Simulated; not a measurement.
**Two states of GdCo₅**

```
Co Gd
1.0
    10.02648    0.00000    0.00000
    -2.50662    4.34160    0.00000
     0.00000    0.00000    4.03182
Co Gd
10 2
Direct
  0.25000 0.00000 0.50000
  0.75000 0.00000 0.50000
  0.25000 0.50000 0.50000
  0.75000 0.50000 0.50000
  0.00000 0.50000 0.50000
  0.50000 0.50000 0.50000
  0.16665 0.66670 0.00000
  0.66665 0.66670 0.00000
  0.33330 0.33330 0.00000
  0.83330 0.33330 0.00000
  0.00000 0.00000 0.00000
  0.50000 0.00000 0.00000
```

Method: r2SCAN; PAW, plane waves to 500 eV, 2×4×5 (shifted by 0.5, 0, 0.5 steps) mesh, fermi-dirac occupations (width 0.0375 eV), atoms fixed.

State A: Co1 up, Co2 down, Co3 up, Co4 down, Co5 up, Co6 down, Co7 up, Co8 down, Co9 up, Co10 down, Gd11 up, Gd12 down (collinear spin). State B: Co1 down, Co2 down, Co3 down, Co4 down, Co5 down, Co6 down, Co7 down, Co8 down, Co9 down, Co10 down, Gd11 up, Gd12 up (collinear spin).

Compare the two self-consistent states.

State B is lower by 121.8 meV an atom at zero smearing.

```tsv
state	free energy (meV/atom)	largest moment in a small sphere (μB)	net moment (μB/cell)	gap on mesh (eV)	pressure (GPa)	largest force (eV/Å)
A	121.5	7.03	0.00	metal	-5.2	0.94
B	0.0	7.30	1.91	metal	-6.7	0.08
```

Origin: a database entry at a rescaled volume. Caveats: the k mesh is coarse if the cell is a metal; f shells without a U or exact exchange are poorly placed.

Run times: of two timed runs behind this (inputs of 12 atoms), the shorter took 9 min of wall time and the longer 9.2 min, on 2 threads (processor not recorded). The program was a development build.
